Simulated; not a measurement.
BN:

```
N B
1.0
     2.49824    0.00000    0.00000
    -1.24912    2.16354    0.00000
     0.00000    0.00000    6.63570
N B
2 2
Direct
  0.66667 0.33333 0.25000
  0.33333 0.66667 0.75000
  0.66667 0.33333 0.75000
  0.33333 0.66667 0.25000
```

* Program: an electronic-structure code
* Task: relaxation of cell and atoms
* Functional: PBE0
* Potentials or basis: built-in PAW
* Cutoff: 420 eV (not typed: the program's choice for these potentials)
* k mesh: 6 × 6 × 2
* Occupations: fermi-dirac, width 0.05 eV
* Spin: no spin polarisation

At the start: volume 8.97 Å³/atom.

Problem. How do energy, volume and symmetry change on relaxing?

Solution. It ends after 23 steps and the volume is 10.71 Å³/atom (+19.5 %); space group P6_3/mmc (No. 194, to 0.05 Å).

The path:
```tsv
step	energy change (eV)	largest force (eV/Å)	volume (Å³)
1	0.0000	0.0000	35.87
2	-0.0097	0.0000	37.54
3	-0.0092	0.0000	37.95
4	-0.0091	0.0000	37.96
5	-0.0219	0.0000	37.96
6	-0.0229	0.0000	38.93
7	-0.0208	0.0000	39.73
8	-0.0293	0.0000	39.73
9	-0.0283	0.0000	40.50
10	-0.0274	0.0000	40.81
11	-0.0272	0.0000	40.87
12	-0.0318	0.0000	40.87
13	-0.0304	0.0000	41.50
14	-0.0299	0.0000	41.68
15	-0.0326	0.0000	41.68
16	-0.0320	0.0000	41.94
17	-0.0314	0.0000	42.16
18	-0.0329	0.0000	42.16
19	-0.0320	0.0000	42.50
20	-0.0334	0.0000	42.50
21	-0.0330	0.0000	42.66
22	-0.0324	0.0000	42.86
23	-0.0336	0.0000	42.86
```

Final structure:
```yaml
crystal:
  lattice:
    - [2.49532, 0.00000, 0.00000]
    - [-1.24766, 2.16101, 0.00000]
    - [0.00000, 0.00000, 7.94818]
  atoms:
    - { symbol: N, position: [0.66667, 0.33333, 0.25000] }
    - { symbol: N, position: [0.33333, 0.66667, 0.75000] }
    - { symbol: B, position: [0.66667, 0.33333, 0.75000] }
    - { symbol: B, position: [0.33333, 0.66667, 0.25000] }
```

Caveat: the k mesh is coarse (spacing up to 0.48 Å⁻¹), so the values aren't converged, least of all with exact exchange; the volume moved by over 15 %; the plane-wave basis is chosen anew once the cell has moved, so the energies of steps on either side of that aren't comparable; the pressure holds a Pulay correction of +0.4 GPa for the finite cutoff; this functional lacks dispersion, which binds the layers, so the pressure and a relaxed spacing across them are unreliable, and here the layers came unbound; the PAW data sets come from PBE, with cores solved anew for the run's functional, which leaves a small shift of forces and pressure.

The PBE0 cell relaxation behind this (4 atoms in its input) took 2.3 min on 2 threads of Arm Neoverse V1, with a peak memory of 0.64 GiB. Launch command: `dft run input.yaml --threads 2 --pin off --max-ram 5632MiB --backend cpu --events-out ev --progress --plain --runs-dir out`. The host was shared, and the program was a development build.
